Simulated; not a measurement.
## NbTe2: the effect of functional

NbTe2:

```xyz
3
Lattice="3.7694 0.0000 0.0000 -1.8847 3.2644 0.0000 0.0000 0.0000 7.2423" Properties=species:S:1:pos:R:3 pbc="T T T"
Te    0.0000    2.1763    1.8422
Te    1.8847    1.0881    5.4001
Nb    0.0000    0.0000    0.0000
```

Measurements of this composition are mostly on another form, of space group No. 12.

The cell isn't the ideal one: volume scaled by 1.04.

Alike in all runs:

- Program: an electronic-structure code
- Task: single point
- Potentials or basis: all-electron LAPW, scalar-relativistic
- Cutoff: 211 eV (chosen from the basis error)
- Basis error allowed: 0.002 eV/atom
- k mesh: 8 × 8 × 4
- Occupations: fermi-dirac, width 0.05 eV
- Spin: no spin polarisation

| functional | pressure (GPa) | largest force (eV/Å) |
| --- | --- | --- |
| LDA | -7.4 | 0.72 |
| PBEsol | ? | ? |
| r2SCAN | -3.4 | 0.52 |

Q: What does the run with functional PBEsol give?

A: Pressure -5.9 GPa; largest force 0.55 eV/Å.

Caveats: this functional lacks dispersion, which binds the layers, so the pressure and a relaxed spacing across them are unreliable (some runs).

Wall time of the runs with 3 atoms in the input: LDA single point, 16 s; PBEsol single point, 18 s; r2SCAN single point, 21 s. They ran on 2 threads of Intel Xeon at 2.7 GHz. This isn't a like-for-like benchmark. The hosts were shared with other jobs. The program was a development build.
